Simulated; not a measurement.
**Questions on the electronic state of RuBr$_{3}$**

System: RuBr$_{3}$, an experimental structure (space group P6_3/mcm); the cell holds 8 atoms. Source: COD entry 4000457; the sample's temperature and pressure aren't taken into account, and it need not be the stable phase.

```
Ru Br
1.0
     6.48750    0.00000    0.00000
    -3.24375    5.61834    0.00000
     0.00000    0.00000    5.85900
Ru Br
2 6
Direct
  0.00000 0.00000 0.00000
  0.00000 0.00000 0.50000
  0.31070 0.31070 0.25000
  0.00000 0.31070 0.75000
  0.68930 0.00000 0.25000
  0.68930 0.68930 0.75000
  0.00000 0.68930 0.25000
  0.31070 0.00000 0.75000
```

Atoms are numbered from 1 in the order listed.

These are results of a development build ahead of 0.2.0, DFT, LDA, PAW, plane waves, scalar-relativistic, not measurements.

```yaml
plane_wave_cutoff: 420 eV
k_point_mesh: 4×4×4 (Γ-centred)
occupations: Fermi–Dirac smearing, 0.03 eV
```

“Lowest” means lowest among the runs made in this cell.

In a plain SCF nothing is tried after convergence.

Task: The cell was converged 5 times from various starts and settings. Describe the lowest state found.

Result: Non-magnetic, no gap on the k-mesh.

Task: Which atoms feel the largest force in the lowest state, and how large is it?

Result: Br3, Br4, Br5, Br6, Br7, Br8: 0.41 eV/Å.

Command:
```sh
dft run input.yaml --threads 2 --pin off --max-ram 5120MiB --backend cpu --events-out ev --progress --plain --runs-dir out
```

Machine: 2 threads of Intel(R) Xeon(R) Processor @ 2.50GHz (Skylake/Cascade Lake) (shared host).

Task: About how long does the run “spin on, no moments given (the program may seed its own), plain SCF” take there, and how much memory does it need?

Result: 20 s, 0.57 GiB (17 iterations, 12 k-points after symmetry).
